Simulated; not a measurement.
**GdIn3: a single-point run**

Wanted: a converged single-point run for GdIn3, and a check of what comes out. The structure is shown as the input types it.

Program: an electronic-structure code. Level of theory: DFT, PBE, PAW with the program's default frozen-core files, scalar-relativistic. These are calculated values, not measurements.

### 1 Starting point

Symmetry: Pm-3m, No. 221, cubic system. Conventional cell: a = 4.639 Å, b = 4.639 Å, c = 4.639 Å, α = 90.00°, β = 90.00°, γ = 90.00°. Gd (site symmetry m-3m) has 12 In at 3.28 Å as nearest neighbours. Around In (site symmetry 4/mmm) lie 4 Gd at 3.28 Å and 8 In at 3.28 Å.

As a file:

```
Gd In
1.0
     4.63934    4.63934    0.00000
     4.63934    0.00000    4.63934
     4.63934    0.00000   -4.63934
Gd In
2 6
Cartesian
  0.0000 0.0000 0.0000
  4.6393 0.0000 0.0000
  2.3197 0.0000 2.3197
  2.3197 0.0000 -2.3197
  4.6393 2.3197 -2.3197
  4.6393 2.3197 2.3197
  2.3197 2.3197 0.0000
  6.9590 2.3197 0.0000
```

### 2 Running it

Contents of input.yaml:

```yaml
crystal:
  lattice:
    - [4.63934027, 4.63934027, 0.0]
    - [4.63934027, 0.0, 4.63934027]
    - [4.63934027, 0.0, -4.63934027]
  atoms:
    - { symbol: Gd, position: [0.0, 0.0, 0.0], spin: 7.0 }
    - { symbol: Gd, position: [0.0, 0.5, 0.5], spin: -7.0 }
    - { symbol: In, position: [0.0, 0.5, 0.0] }
    - { symbol: In, position: [0.0, 0.0, 0.5] }
    - { symbol: In, position: [0.5, 0.0, 0.5] }
    - { symbol: In, position: [0.5, 0.5, 0.0] }
    - { symbol: In, position: [0.5, 0.0, 0.0] }
    - { symbol: In, position: [0.5, 0.5, 0.5] }
magnetization:
  spin_polarized: true
kpoints:
  mp_grid: { grid: [5, 5, 5] }
scf:
  occupations: { method: fermi_dirac, width: 0.05 }
  convergence: { dr2_threshold: 1.0e-20 }
  max_iter: 100
hamiltonian:
  xc: pbe
  pseudopotentials: { kind: paw }
output:
  forces: true
  stress: true
  eigenvalues: true
  populations: true
```

Launch:

```sh
> dft run input.yaml --threads 3 --pin off --max-ram 9216MiB --backend cpu --events-out ev --progress --plain --runs-dir out
```

Output:

```text
Gd: projections on atomic orbitals take those of the free atom [Kr 4d10] 4f7 5s2 5p6 5d1 6s2, of charge +0.00 (hamiltonian.pseudopotentials.projection_atoms); the dataset's partial waves leave at most 2.5e-4 of an orbital's norm unspanned inside its sphere
Engine: dft
Pseudopotentials: kind: paw
Pseudopotential: Gd, paw, valence charge 18, recommended cutoff 420 eV (normal)
Pseudopotential: In, paw, valence charge 13, recommended cutoff 420 eV (normal)
Functional definition: PBE
  parameter kappa = 0.804
  parameter beta = 0.06672455060314922
  exchange = pbe_x(kappa = kappa, mu = beta*pi^2/3)
  correlation = pbe_c(beta = beta)
Crystal: 8 atoms, lattice volume = 199.709 Å³
Basis set: ecut = 420 eV, 3839 PW (Γ), exchange–correlation on 90×90×90 points (8 copies of the dense FFT grid, shifted against one another)
Bands: 77, of which v1, the nominal top of the filled ones, is band 57 counted from 1 (56 counted from 0)
Symmetry: 48 space group operations
Space group: Fm-3m (ITA 225), of the structure as read, at distance tolerance 5.8e-5 Å
Magnetic group: BNS 225.121 (UNI 1623), of the structure as read, at distance tolerance 5.8e-5 Å
k-points: 10 of 125
Non-local potential: Gd, projectors of the file, l = 0: 3, l = 1: 2, l = 2: 2, l = 3: 3
Non-local potential: In, projectors of the file, l = 0: 2, l = 1: 2, l = 2: 2, l = 3: 2
PAW form: soft (Blöchl's): semilocal exchange-correlation on the pseudo side does not see the compensation charge
PAW one-centre angular grid: Gd, 590 points (default); XC on 64 Gauss nodes
PAW one-centre angular grid: In, 590 points (default); XC on 64 Gauss nodes
Initial density: superposition of atomic densities (chi_scale 0.1, normalization cell, long waves kept (reshape's long-wave potential 0.00 eV rms))
Starting moments: Σ|m| = 14 μB on 2 of 8 sites
Starting magnetic order: antiferromagnet; a translation exchanges its spin sublattices: spin-degenerate at every k-point
Initial wavefunctions: pseudopotential atomic-orbital guess
Functional: x = pbe(κ = 0.804, μ = 0.2195149727645171), c = pbe(β = 0.06672455060314922)
the translation (0, 0.5, 0.5) carries every atom to within crystal.symmetry.tolerance of an atom of its element with the starting moment reversed, but both spin channels are solved: the dense FFT box has an odd point count along it
SCF iter   1: F=—  HF=-52257.038321 eV  |F-HF|=—  |Δ(HF+E_count)|=         —  Δρ=2.03e-2 (↑2.03e-2 ↓2.03e-2)  dr2=8.16e0  dr2_m=8.48e-2  M=0.000 μB ∫|m|=13.976 μB  β_m=0.30  ethr=3.10e-3  ⟨swp⟩=6.0  Hψ=5414  notcnv=0  defer=7
Mixer restart at iter 1: flushing history
preconditioner: auto → Kerker (q_TF=auto, 2.485 Å⁻¹)  [metal: Δε(μ)=0.055 eV  Ē_g=12.556 eV  σ=0.050 eV  W_gap=0.26  n_scr=58 (ndim 8)  ℏωp=27.6 eV  f_vac=0.000  D(μ)=10.06/eV (n_scr^D=88)]
spin=Collinear: Kerker preconditioning applied to the charge; magnetization (m = ρ↑ − ρ↓) channel mixes plain (no charge-response kernel on spin).
SCF iter   2: F=—  HF=-52255.694710 eV  |F-HF|=—  |Δ(HF+E_count)|=    1.34e0  Δρ=1.45e-2 (↑1.45e-2 ↓1.45e-2)  dr2=3.79e0  dr2_m=6.07e-2  M=0.000 μB ∫|m|=13.988 μB  β_m=0.53  ethr=3.10e-3  ⟨swp⟩=3.0  Hψ=2192  notcnv=0  defer=94
SCF iter   3: F=—  HF=-52254.906040 eV  |F-HF|=—  |Δ(HF+E_count)|=   7.89e-1  Δρ=6.63e-3 (↑6.63e-3 ↓6.63e-3)  dr2=4.00e-1  dr2_m=3.76e-2  M=-0.000 μB ∫|m|=14.035 μB  β_m=0.56  ethr=3.10e-3  ⟨swp⟩=3.7  Hψ=3138  notcnv=0  defer=90
SCF iter   4: F=—  HF=-52254.865687 eV  |F-HF|=—  |Δ(HF+E_count)|=   4.04e-2  Δρ=4.39e-3 (↑4.38e-3 ↓4.39e-3)  dr2=9.36e-2  dr2_m=1.64e-2  M=-0.000 μB ∫|m|=14.122 μB  β_m=0.77  ethr=3.51e-4  ⟨swp⟩=3.0  Hψ=2312  notcnv=0  defer=90
SCF iter   5: F=—  HF=-52254.983450 eV  |F-HF|=—  |Δ(HF+E_count)|=   1.18e-1  Δρ=2.23e-3 (↑2.23e-3 ↓2.22e-3)  dr2=3.49e-2  dr2_m=4.96e-3  M=-0.000 μB ∫|m|=14.259 μB  β_m=0.88  ethr=8.21e-5  ⟨swp⟩=3.1  Hψ=3398  notcnv=0  defer=98
SCF iter   6: F=—  HF=-52254.986524 eV  |F-HF|=—  |Δ(HF+E_count)|=   3.07e-3  Δρ=5.22e-4 (↑5.22e-4 ↓5.10e-4)  dr2=1.08e-3  dr2_m=1.74e-4  M=0.000 μB ∫|m|=14.359 μB  β_m=0.94  ethr=3.06e-5  ⟨swp⟩=3.0  Hψ=3126  notcnv=0  defer=98
SCF iter   7: F=—  HF=-52254.990028 eV  |F-HF|=—  |Δ(HF+E_count)|=   3.50e-3  Δρ=8.33e-5 (↑8.33e-5 ↓7.19e-5)  dr2=6.60e-5  dr2_m=1.57e-6  M=0.000 μB ∫|m|=14.336 μB  β_m=0.97  ethr=9.46e-7  ⟨swp⟩=2.3  Hψ=3129  notcnv=0  defer=82
SCF iter   8: F=—  HF=-52254.990036 eV  |F-HF|=—  |Δ(HF+E_count)|=   7.74e-6  Δρ=6.57e-5 (↑6.57e-5 ↓5.79e-5)  dr2=3.39e-5  dr2_m=4.99e-7  M=0.001 μB ∫|m|=14.335 μB  β_m=0.76  ethr=5.79e-8  ⟨swp⟩=2.0  Hψ=2764  notcnv=0  defer=82
SCF iter   9: F=—  HF=-52254.990015 eV  |F-HF|=—  |Δ(HF+E_count)|=   2.06e-5  Δρ=3.10e-5 (↑2.40e-5 ↓3.10e-5)  dr2=5.25e-6  dr2_m=3.78e-7  M=0.000 μB ∫|m|=14.335 μB  β_m=0.82  ethr=2.98e-8  ⟨swp⟩=2.0  Hψ=2694  notcnv=0  defer=82
[... 9 lines left out ...]
SCF iter  19: F=—  HF=-52254.990017 eV  |F-HF|=—  |Δ(HF+E_count)|=    0.00e0  Δρ=6.50e-10 (↑6.50e-10 ↓6.28e-10)  dr2=3.06e-15  dr2_m=2.03e-18  M=-0.000 μB ∫|m|=14.335 μB  β_m=0.73  ethr=5.29e-18 (applied; sched 1.00e-12)  ⟨swp⟩=2.0  Hψ=2705  notcnv=0  defer=82
SCF iter  20: F=—  HF=-52254.990017 eV  |F-HF|=—  |Δ(HF+E_count)|=    0.00e0  Δρ=2.52e-10 (↑2.26e-10 ↓2.52e-10)  dr2=4.72e-16  dr2_m=7.12e-18  M=-0.000 μB ∫|m|=14.335 μB  β_m=0.87  ethr=2.68e-18 (applied; sched 1.00e-12)  ⟨swp⟩=2.0  Hψ=2619  notcnv=0  defer=82
SCF iter  21: F=—  HF=-52254.990017 eV  |F-HF|=—  |Δ(HF+E_count)|=  7.28e-12  Δρ=9.07e-11 (↑9.07e-11 ↓7.67e-11)  dr2=6.87e-17  dr2_m=1.30e-18  M=-0.000 μB ∫|m|=14.335 μB  β_m=0.93  ethr=9.19e-19 (applied; sched 1.00e-12)  ⟨swp⟩=2.0  Hψ=2369  notcnv=0  defer=82
SCF iter  22: F=—  HF=-52254.990017 eV  |F-HF|=—  |Δ(HF+E_count)|=  7.28e-12  Δρ=3.14e-11 (↑3.04e-11 ↓3.14e-11)  dr2=1.05e-17  dr2_m=3.20e-20  M=0.000 μB ∫|m|=14.335 μB  β_m=0.90  ethr=9.19e-19 (applied; sched 1.00e-12)  ⟨swp⟩=1.0  Hψ=1540  notcnv=0  defer=82
SCF iter  23: F=—  HF=-52254.990017 eV  |F-HF|=—  |Δ(HF+E_count)|=    0.00e0  Δρ=6.54e-12 (↑5.32e-12 ↓6.54e-12)  dr2=4.24e-19  dr2_m=5.79e-21  M=0.000 μB ∫|m|=14.335 μB  β_m=0.95  ethr=9.19e-19 (applied; sched 1.00e-12)  ⟨swp⟩=1.0  Hψ=1540  notcnv=0  defer=82
SCF iter  24: F=—  HF=-52254.990017 eV  |F-HF|=—  |Δ(HF+E_count)|=    0.00e0  Δρ=1.12e-11 (↑1.12e-11 ↓1.07e-11)  dr2=4.72e-19  dr2_m=1.77e-20  M=0.000 μB ∫|m|=14.335 μB  β_m=0.98  ethr=9.19e-19 (applied; sched 1.00e-12)  ⟨swp⟩=2.0  Hψ=1890  notcnv=0  defer=82
SCF iter  25: F=—  HF=-52254.990017 eV  |F-HF|=—  |Δ(HF+E_count)|=    0.00e0  Δρ=6.02e-12 (↑6.02e-12 ↓5.89e-12)  dr2=1.27e-19  dr2_m=9.02e-21  M=-0.000 μB ∫|m|=14.335 μB  β_m=0.99  ethr=9.19e-19 (applied; sched 1.00e-12)  ⟨swp⟩=1.0  Hψ=1540  notcnv=0  defer=82
SCF iter  26: F=—  HF=-52254.990017 eV  |F-HF|=—  |Δ(HF+E_count)|=  7.28e-12  Δρ=2.64e-12 (↑2.51e-12 ↓2.64e-12)  dr2=1.99e-20  dr2_m=8.63e-22  M=-0.000 μB ∫|m|=14.335 μB  β_m=0.99  ethr=9.19e-19 (applied; sched 1.00e-12)  ⟨swp⟩=1.0  Hψ=1540  notcnv=0  defer=82
SCF iter  27: F=—  HF=-52254.990017 eV  |F-HF|=—  |Δ(HF+E_count)|=  7.28e-12  Δρ=1.77e-12 (↑1.77e-12 ↓9.62e-13)  dr2=1.41e-20  dr2_m=7.52e-22  M=-0.000 μB ∫|m|=14.335 μB  β_m=0.79  ethr=9.19e-19 (applied; sched 1.00e-12)  ⟨swp⟩=1.0  Hψ=1540  notcnv=0  defer=82
SCF iter  28: F=-52254.990017 eV  HF=-52254.990017 eV  |F-HF|=1.46e-11  |Δ(HF+E_count)|=    0.00e0  Δρ=3.91e-13 (↑3.46e-13 ↓3.91e-13)  dr2=8.28e-22  dr2_m=5.15e-23  M=-0.000 μB ∫|m|=14.335 μB  ethr=1.00e-12  ⟨swp⟩=8.2  Hψ=2917  notcnv=0
SCF 1 converged in 28 iterations: F = -52254.990017 eV  dr2 = 8.28e-22
WARN: an SCF from ferromagnetic starting moments (-7.00, -7.00, 0.00, 0.00, 0.00, 0.00, 0.00, 0.00 Bohr magnetons, atom by atom) was not made, by what the run has read of turns of its moments that order reads lower: the deck asks for what bars it, or types moments that do (magnetization.spin_polarized, in the input reference, names some of the keys), or the run goes by scf.lower_state_search: light, the default, which as a rule tries one only behind a close that has lost an order of both signs, or on which an open d or half-filled 4f shell of a PAW file has lost a moment that was set nearer to Hund's than to what is left; or, under a Hubbard U, one that names an f shell that the input leaves bare beside given moments, or a larger moment for a shell of low spin that is given one. standard, with a start from the atoms, tries one behind each close (in a relaxation, ahead of its steps or at their end). To set out from that order, type those moments (crystal.atoms[].spin; where shells were raised to Hund's moment, beside crystal.symmetry.detect: false) under scf.lower_state_search: light. The bands of the close that named these starting moments, or of the one ahead of a search that led to it (under cold or Methfessel-Paxton smearing those of the Gaussian ahead of it) read a cost of -19.86 meV for the turn to them, carried on from a small turn
SCF converged after 28 iterations
Magnetization: -0.0000 μB (57.0000 up, 57.0000 down)
Absolute magnetization: 14.3379 μB (∫|ρ↑−ρ↓|, with the PAW one-centre terms)
Spin contamination: 7.0040 ħ² per cell (⟨S²⟩ above its minimum at these occupations)
Per-site moments (μB) at R_I (Å): [(7.008044730656304, 1.3532099481238917), (-7.008044730658013, 1.3532099481238917), (-1.9762914428537725e-13, 1.3532099481238917), (-1.9975872615010298e-13, 1.3532099481238917), (-1.9997666592231662e-13, 1.3532099481238917), (-1.989671962188103e-13, 1.3532099481238917), (-2.0248568899043953e-13, 1.3532099481238917), (-1.966189595692242e-13, 1.3532099481238917)]
Free energy (F): -52254.990017 eV
Harris-Foulkes:  -52254.990017 eV  (|F-HF|=1.46e-11)
Internal energy: -52254.942941 eV  (E = F + TS)
E sigma→0 (E₀):  -52254.966479 eV
Entropy (-TS):   -0.047075 eV (-5.884 meV/atom)
Fermi energy:    12.281910 eV
--- Per-component energies (eV) ---
  E_band       = -37.108580
  E_kinetic    = 2264.005318
  E_local      = -10088.415533  (includes V_loc(G=0)·N_el)
  E_nonlocal   = 2775.987623
  E_hartree    = 4067.333596
  E_xc         = -1764.105534
  E_vxc        = -1109.088762  (∫ρ·V_xc dr)
  E_paw        = -37819.759935  (= ΣΔE_a)
  E_vpaw       = -2014.264575  (= ΣTr[D̂ρ^β])
  E_aug_tail   = 0.000157  (compensation charges beyond the density's cutoff)
  E_ewald      = -11689.988634
  E_smearing   = -0.047075  (= −TS)
  E_closure    = 0.000000  (closes the sum)
  Σ components = -52254.990017   (vs F -52254.990017, Δ=0.00e0)
--- Forces (eV/Å), atoms counted from 1 ---
  atom   1  Gd    -0.00000000    -0.00000000    -0.00000000
  atom   2  Gd     0.00000000    -0.00000000    -0.00000000
  atom   3  In     0.00000000    -0.00000000     0.00000000
  atom   4  In     0.00000000    -0.00000000    -0.00000000
  atom   5  In     0.00000000     0.00000000     0.00000000
  atom   6  In     0.00000000     0.00000000    -0.00000000
  atom   7  In     0.00000000     0.00000000     0.00000000
  atom   8  In     0.00000000    -0.00000000     0.00000000
  max |Σ_I F_I| component: 7.65e-28 eV/Å
--- Stress (GPa, compression-positive) ---
        1.109352       0.000000       0.000000
       -0.000000       1.109352       0.000000
        0.000000       0.000000       1.109352
  P = ⅓ Tr σ = 1.1094 GPa (11.094 kbar)
--- Band table (eV; the first three rows and the last of 20) ---
  k-point 0 ↑: bands = ["-32.7735", "-29.6988", "-10.2391", "-10.2391", "-10.2391", "-8.0076", "-8.0076", "-8.0076", "-2.3794", "-2.3792", "-2.3792", "-2.3792", "-2.2674", "-2.2619", "-2.2619", "-2.2619", "-2.1985", "-2.1985", "-2.1916", "-2.1916", "-2.1916", "-2.0627", "-2.0627", "-2.0627", "-2.0336", "-2.0336", "-2.0336", "-2.0105", "-2.0105", "-1.9721", "-1.9721", "-1.8297", "-1.8297", "-1.8297", "-1.8235", "-1.8000", "-1.8000", "-1.8000", "3.2314", "7.4402", "7.4402", "7.4402", "7.7156", "7.7337", "7.7337", "7.7337", "7.7421", "7.7421", "7.7421", "8.8254", "9.5011", "9.5011", "10.2937", "10.2937", "10.2937", "10.9864", "10.9864", "10.9864", "12.8310", "12.8310", "12.8310", "12.9585", "12.9957", "12.9957", "12.9957", "14.4461", "14.6026", "14.6026", "14.6026", "15.2855", "15.5131", "15.5131", "16.3893", "16.3893", "16.4875", "16.4875", "16.4875"]
[... 3 lines left out ...]
--- Löwdin populations: 8 sites ---
  site symbol       q [e]    m [muB]
     0     Gd     17.8264     7.1380
     1     Gd     17.8264    -7.1380
     2     In     13.0383    -0.0000
     3     In     13.0383    -0.0000
     4     In     13.0383    -0.0000
     5     In     13.0383    -0.0000
     6     In     13.0383    -0.0000
     7     In     13.0383    -0.0000
  spilling = 0.001029 (of n_electrons = 114.000000)
```

Caution: the run may have ended on a state that is not the lowest.

It took 20 s on 3 threads of AMD EPYC 7R43 (Zen 3), shared host; peak memory 0.83 GiB.

### 3 A second look at the input

This run ends as converged, with warnings (other magnetic order). Its log warns: «an SCF from ferromagnetic starting moments (-7.00, -7.00, 0.00, 0.00, 0.00, 0.00, 0.00, 0.00 Bohr magnetons, atom by atom) was not made ...»

In the input, scf.convergence.dr2_threshold is 1.0e-20. The risk: threshold needlessly tight. Once met, so tight a threshold does no harm; it costs cycles.

To check: delete scf.convergence.dr2_threshold (the default then holds).

### 4 Second run, to compare

Besides the cure, the input differs in scf.max_iter, output requests.

input.yaml: that of step 2 with these lines changed.

```diff
@@ -20,4 +20,2 @@
   occupations: { method: fermi_dirac, width: 0.05 }
-  convergence: { dr2_threshold: 1.0e-20 }
-  max_iter: 100
 hamiltonian:
@@ -30 +28,5 @@
   populations: true
+  write_density: true
+  write_potential: true
+  elf: true
+  volumetric_format: npy
```

Launch:

```sh
> dft run input.yaml --threads 3 --pin off --max-ram 9216MiB --backend cpu --events-out ev --progress --plain --runs-dir out
```

Excerpt of the output:

```text
[...]
Basis set: ecut = 420 eV, 3839 PW (Γ), exchange–correlation on 90×90×90 points (8 copies of the dense FFT grid, shifted against one another)
[...]
Magnetic group: BNS 225.121 (UNI 1623), of the structure as read, at distance tolerance 5.8e-5 Å
k-points: 10 of 125
[...]
SCF iter   1: F=—  HF=-52257.038321 eV  |F-HF|=—  |Δ(HF+E_count)|=         —  Δρ=2.03e-2 (↑2.03e-2 ↓2.03e-2)  dr2=8.16e0  dr2_m=8.48e-2  M=0.000 μB ∫|m|=13.976 μB  β_m=0.30  ethr=3.10e-3  ⟨swp⟩=6.0  Hψ=5414  notcnv=0  defer=7
[...]
preconditioner: auto → Kerker (q_TF=auto, 2.485 Å⁻¹)  [metal: Δε(μ)=0.055 eV  Ē_g=12.556 eV  σ=0.050 eV  W_gap=0.26  n_scr=58 (ndim 8)  ℏωp=27.6 eV  f_vac=0.000  D(μ)=10.06/eV (n_scr^D=88)]
[...]
SCF iter   2: F=—  HF=-52255.694710 eV  |F-HF|=—  |Δ(HF+E_count)|=    1.34e0  Δρ=1.45e-2 (↑1.45e-2 ↓1.45e-2)  dr2=3.79e0  dr2_m=6.07e-2  M=0.000 μB ∫|m|=13.988 μB  β_m=0.53  ethr=3.10e-3  ⟨swp⟩=3.0  Hψ=2192  notcnv=0  defer=94
[...]
SCF iter  11: F=—  HF=-52254.990016 eV  |F-HF|=—  |Δ(HF+E_count)|=   1.10e-7  Δρ=2.50e-6 (↑2.32e-6 ↓2.50e-6)  dr2=5.43e-8  dr2_m=4.36e-9  M=0.000 μB ∫|m|=14.335 μB  β_m=0.96  ethr=6.19e-10  ⟨swp⟩=2.0  Hψ=1920  notcnv=0  defer=82
SCF iter  12: F=-52254.990017 eV  HF=-52254.990017 eV  |F-HF|=1.41e-8  |Δ(HF+E_count)|=   3.39e-8  Δρ=1.81e-6 (↑1.81e-6 ↓1.33e-6)  dr2=1.56e-8  dr2_m=1.50e-9  M=0.000 μB ∫|m|=14.335 μB  ethr=4.76e-11  ⟨swp⟩=13.2  Hψ=10516  notcnv=0
[...]
SCF converged after 12 iterations
Magnetization: 0.0000 μB (57.0000 up, 57.0000 down)
[...]
Free energy (F): -52254.990017 eV
[...]
E sigma→0 (E₀):  -52254.966478 eV
[...]
Fermi energy:    12.281894 eV
[...]
  P = ⅓ Tr σ = 1.1094 GPa (11.094 kbar)
[...]
```

It took 13 s on 3 threads of AMD EPYC 7R43 (Zen 3), shared host; peak memory 0.84 GiB.

Density in a lattice plane of the grid's cell (edges 6.56 and 6.56 Å, at 0.000 of the third edge), which holds Gd and In.

Ten even steps from ' ' (0.11 e/Å³) to '@' (13.76 e/Å³):
```
####++::            ..--++**--..            ..==
::----..                ..::::..              ..
    ..                                          
                                                
                                                
                                                
                                                
..                ..::::..                ..::::
**--..            ..--**++--..            ..--**
@@**::              ::**%%**::              ::**
****--..            ..--++**--..            ..--
..::::..                ..::::..                
                                                
                                                
                                                
                                                
                                            ..  
::..              ..::::..                ..----
##==..            ..--**++--..            ::++##
@@%%==..            --**@@**--            ..==%%
```
Columns run along the first of these edges and rows up along the second, over one cell in 24 and 20 even steps from the bottom left corner. Atoms in the plane (fractional): Gd at (0.00, 0.00), In at (1.00, 0.50), In at (0.50, 0.50), In at (0.50, 1.00).

ELF in the same plane.

Ten even steps from '0' (0.00) to '9' (0.83):
```
779962133321000233312599
999972124333211233431258
688752123432333323443113
123321123443322223444321
211111234444333333344443
333223333322333333333233
333444433333323333322333
233344433211232333323211
012334433200012233323200
001323332310001323332310
000232333221000233443321
211232333323211233444333
333322333332333333444433
333233333333322333332233
234444333333344443211111
112344432222334432112332
631134432333323432125788
985213433211233342127999
799521333200012333126997
059941233310001333214995
```
Columns run along the first of these edges and rows up along the second, over one cell in 24 and 20 even steps from the bottom left corner. Atoms in the plane (fractional): Gd at (0.00, 0.00), In at (1.00, 0.50), In at (0.50, 0.50), In at (0.50, 1.00).

Both are smooth fields of the valence electrons: close to the nuclei they are not physical.

Spin density (up less down) in a lattice plane of the grid's cell (edges 6.56 and 6.56 Å, at 0.000 of the third edge), which holds Gd and In.

Values in e/Å³, 12 rows by 12 columns:
```
 3.37  3.00  0.15  0.01  0.00  0.00  0.00  0.00  0.00  0.00  0.01  0.20
 0.06  0.15  0.05  0.01  0.00  0.00  0.00  0.00  0.00  0.00  0.00  0.01
 0.01  0.01  0.01  0.01  0.00  0.00  0.00  0.00  0.00  0.00  0.00  0.00
 0.00  0.00  0.00  0.00  0.00  0.00  0.00  0.00  0.00  0.00  0.00  0.00
 0.00  0.00  0.00  0.00  0.00  0.00  0.00  0.00  0.00  0.00  0.00  0.00
 0.00  0.00  0.00  0.00  0.00  0.00  0.00  0.00  0.00  0.00  0.00  0.00
 0.00  0.00  0.00  0.00  0.00  0.00  0.00  0.00  0.00  0.00  0.00  0.00
 0.00  0.00  0.00  0.00  0.00  0.00  0.00  0.00  0.00  0.00  0.00  0.00
 0.01  0.00  0.00  0.00  0.00  0.00  0.00  0.00  0.00  0.01  0.01  0.01
 0.06  0.01  0.00  0.00  0.00  0.00  0.00  0.00  0.00  0.01  0.05  0.15
 3.37  0.20  0.01  0.00  0.00  0.00  0.00  0.00  0.00  0.01  0.15  3.00
15.31  3.37  0.06  0.01  0.00  0.00  0.00  0.00  0.00  0.01  0.06  3.37
```
Columns run along the first of these edges and rows up along the second, over one cell in 12 and 12 even steps from the bottom left corner. Atoms in the plane (fractional): Gd at (0.00, 0.00), In at (1.00, 0.50), In at (0.50, 0.50), In at (0.50, 1.00).

| run | ending | energy change | pressure (GPa) | abs. moment (μB) | force (eV/Å) | cycles | time |
| --- | --- | --- | --- | --- | --- | --- | --- |
| first try | converged | 0.0 meV/atom | 1.1 | 14.34 | 0.00 | 28 | 20 s |
| second try | converged | 0 | 1.1 | 14.34 | 0.00 | 12 | 13 s |

### 5 What came out

```
                           quantity                     value
                          first try  converged, 28 SCF cycles
                 setting under test     dr2_threshold 1.0e-20
                         second try  converged, 12 SCF cycles
energy (zero set by the potentials)            -52254.9900 eV
                           pressure                  1.11 GPa
                    absolute moment                  14.34 μB
                      largest force                0.000 eV/Å
```

What this shows: Both runs end at the same energy: the doubtful setting did not spoil the result here, but it cost 28 cycles against 12.
